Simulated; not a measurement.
Runs of the program on ZnSe (Stilleite). The structure is cubic, space group F-43m (No. 216). The conventional cell has a = 5.668 Å, b = 5.668 Å, c = 5.668 Å, α = 90.00°, β = 90.00°, γ = 90.00°. Se (site symmetry -43m) is surrounded by 4 Zn at 2.45 Å. Zn (site symmetry -43m) has 4 Se at 2.45 Å as nearest neighbours.

| task | level | potentials or basis | k mesh | cutoff (eV) | basis error allowed | mesh quality | gap on the mesh (eV) | pressure (GPa) |
| --- | --- | --- | --- | --- | --- | --- | --- | --- |
| single point | HSE06 | all-electron PAW datasets made for the crystal | 4 × 4 × 4 | 400 | - | coarse | (c) | (a) |
| single point | PBE0 | all-electron PAW datasets made for the crystal | 4 × 4 × 4 | 400 | - | coarse | (b) | 1.3 |
| single point | PBE | all-electron PAW datasets made for the crystal | 4 × 4 × 4 | 220 | - | coarse | 1.28 | 2.5 |
| band structure | r2SCAN | all-electron LAPW, scalar-relativistic | 8 × 8 × 8 | 311 | 0.001 eV/atom | not flagged | 1.87 | 0.0 |

Alike in all rows: no spin polarisation; cell as given; smearing fermi-dirac 0.05 eV.

Question: Estimate the missing entries.

Answer: (a) 1.5; (b) 3.11; (c) 2.44.

Caveats: some runs use coarse meshes.

A k mesh can miss the band edges, and the runs leave out spin-orbit coupling on Se.

The runs don't all hold the same shells in valence.

Wall time of the runs with 2 atoms in the input: PBE single point, 16 s; r2SCAN band structure, 43 s; PBE0 single point, 5.7 min; HSE06 single point, 6.1 min. They ran on one thread of Intel Xeon at 2.5 GHz (Skylake/Cascade Lake). Each time covers all that its run computed. The hosts were shared with other jobs. The program was a development build.
